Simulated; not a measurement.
The system is NbRu3.

```
CELL_PARAMETERS angstrom
2.77506 0.00000 0.00000
-1.38753 2.40327 0.00000
0.00000 0.00000 9.01327
ATOMIC_POSITIONS crystal
Ru 0.33333 0.66667 0.23509
Ru 0.33333 0.66667 0.76491
Ru 0.00000 0.00000 0.00000
Nb 0.00000 0.00000 0.50000
```

The cell comes from a database or a generator and needn't be the stable form of this composition.

```yaml
Program: an electronic-structure code
Task: single point
Functional: PBE
Potentials_or_basis: built-in PAW
Cutoff: "420 eV (not typed: the program's choice for these potentials)"
k_mesh: 11 × 11 × 3
Occupations: fermi-dirac, width 0.05 eV
Spin: no spin polarisation
```

On this cell: pressure -3.4 GPa; largest force 0.141 eV/Å; band gap on the k mesh none (metal or under the smearing width).

The same run follows on a disturbed copy (atoms moved at random, drawn with an rms of 0.05 Å):

```
CELL_PARAMETERS angstrom
2.77506 0.00000 0.00000
-1.38753 2.40327 0.00000
0.00000 0.00000 9.01327
ATOMIC_POSITIONS crystal
Ru 0.34288 0.66549 0.23918
Ru 0.34413 0.66355 0.76625
Ru 0.00509 0.00377 0.00490
Nb 0.01539 0.00144 0.49941
```

Task: What changes?

Result: The energy (extrapolated to zero smearing) moves by +4.5 meV/atom; pressure -3.5 GPa; largest force 0.440 eV/Å; band gap on the k mesh none (metal or under the smearing width).

Forces on the atoms (eV/Å):
```
Ru  -0.077  0.055 -0.290
Ru  -0.086  0.064  0.281
Ru   0.177 -0.111 -0.387
Nb  -0.013 -0.009  0.396
```

Stress tensor (GPa, compression positive):
```
-3.53  0.13  0.05
 0.13 -3.28 -0.05
 0.05 -0.05 -3.65
```

Of two timed runs behind this (PBE single point; inputs of 4 atoms), the shorter took 1.4 s of wall time and the longer 6.5 s, on 2 threads of Intel Xeon Gold 6455B (Sapphire Rapids). Launch command: `dft run input.yaml --threads 2 --pin off --max-ram 5120MiB --backend cpu --events-out ev --progress --plain --runs-dir out`. The hosts were shared, and the program was a development build.
